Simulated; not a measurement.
Crystal: SiC (Moissanite 3C).

```
Si C
1.0
     0.00000    2.17900    2.17900
     2.17900    0.00000    2.17900
     2.17900    2.17900    0.00000
Si C
1 1
Direct
  0.00000 0.00000 0.00000
  0.75000 0.75000 0.75000
```

```yaml
Program: an electronic-structure code
Task: relaxation of cell and atoms
Functional: RPBE
Potentials_or_basis: all-electron LAPW, scalar-relativistic
Basis_error_allowed: 0.001 eV/atom
k_mesh: 10 × 10 × 10
Occupations: fermi-dirac, width 0.05 eV
Spin: no spin polarisation
```

At the start: volume 10.35 Å³/atom.

Where does the relaxation end?

Over 5 steps the energy falls by 6.3 meV/atom and the volume is 10.66 Å³/atom (+3.0 %); space group F-43m (No. 216, to 0.05 Å).

The path:
```tsv
step	energy change (eV)	largest force (eV/Å)	volume (Å³)
1	0.0000	0.0000	20.69
2	-0.0097	0.0000	21.02
3	-0.0125	0.0000	21.31
4	-0.0126	0.0000	21.32
5	-0.0126	0.0000	21.32
```

Final structure:
```
Si C
1.0
     0.00000    2.20092    2.20092
     2.20092    0.00000    2.20092
     2.20092    2.20092    0.00000
Si C
1 1
Direct
  0.00000 0.00000 0.00000
  0.75000 0.75000 0.75000
```

Timing: the RPBE cell relaxation behind this (2 atoms in its input) took 33 s on one thread of Intel Xeon at 2.5 GHz (Skylake/Cascade Lake), with a peak memory of 0.29 GiB. The host was shared, so the time is rough. The program was a development build.
